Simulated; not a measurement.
# HgTe under changes of volume

One of the cells (32.606 Å³/atom); the others are scaled copies at fixed shape and fractional positions:

```
Hg Te
1.0
     4.65544    0.00000    0.00000
    -2.32772    4.03173    0.00000
     0.00000    0.00000   10.42319
Hg Te
3 3
Direct
  0.68386 0.00000 0.33333
  0.00000 0.68386 0.66667
  0.31614 0.31614 0.00000
  0.51443 0.00000 0.83333
  0.00000 0.51443 0.16667
  0.48557 0.48557 0.50000
```

Measurements of this composition are mostly on another form, of space group No. 216.

- Program: an electronic-structure code
- Functional: PBEsol
- Potentials or basis: all-electron LAPW, scalar-relativistic
- Cutoff: 278 eV (chosen from the basis error)
- Basis error allowed: 0.001 eV/atom
- k mesh: 7 × 7 × 3
- Occupations: fermi-dirac, width 0.05 eV
- Spin: no spin polarisation

```tsv
volume (Å³/atom)	energy over the lowest point (meV/atom)	pressure (GPa)	gap on the mesh (eV)	largest force (eV/Å)
30.650	?	?	?	?
31.302	0.00	0.0	0.71	0.267
31.954	1.83	-0.9	0.67	0.121
32.606	7.16	-1.7	0.64	0.031
33.258	15.57	-2.4	0.61	0.136
33.911	26.67	-3.0	0.58	0.249
34.563	40.14	-3.6	0.55	0.353
```

**Question.** What does the run at 30.650 Å³/atom give?

**Answer.** Energy over the lowest point 2.17 meV/atom; pressure 1.1 GPa; gap on the mesh 0.74 eV; largest force 0.427 eV/Å.

Worked out: A Birch-Murnaghan fit of order 3 (a polynomial in V^(-2/3)) to the other rows has its minimum at 31.31 Å³/atom with B0 = V·E''(V) = 47 GPa and B' = 5.2 at fixed shape and positions, which overstates the stiffness. It gives 2.15 meV/atom at 30.650 Å³/atom, against the run's 2.17, and -dE/dV = 1.1 GPa, against 1.1. A straight line through the other rows of the gap, of slope -1.59 eV per unit of ln V, extrapolates to 0.74 eV, against the run's 0.74.

Energies are extrapolated to zero smearing.

Caveats: spin-orbit coupling is left out, which moves the levels of the heavy elements; an odd mesh through Γ misses points on the zone boundary, where band edges often lie.

Run times: 7 timed runs behind this (PBEsol single point; inputs of 6 atoms) took 31 to 32 s of wall time each (median 31 s), on 4 threads of Intel Xeon 6975P-C (Granite Rapids). Launch command: `dft run input.yaml --threads 4 --pin off --max-ram 12288MiB --backend cpu --events-out ev --progress --plain --runs-dir out`. The hosts were shared with other jobs. The program was a development build.
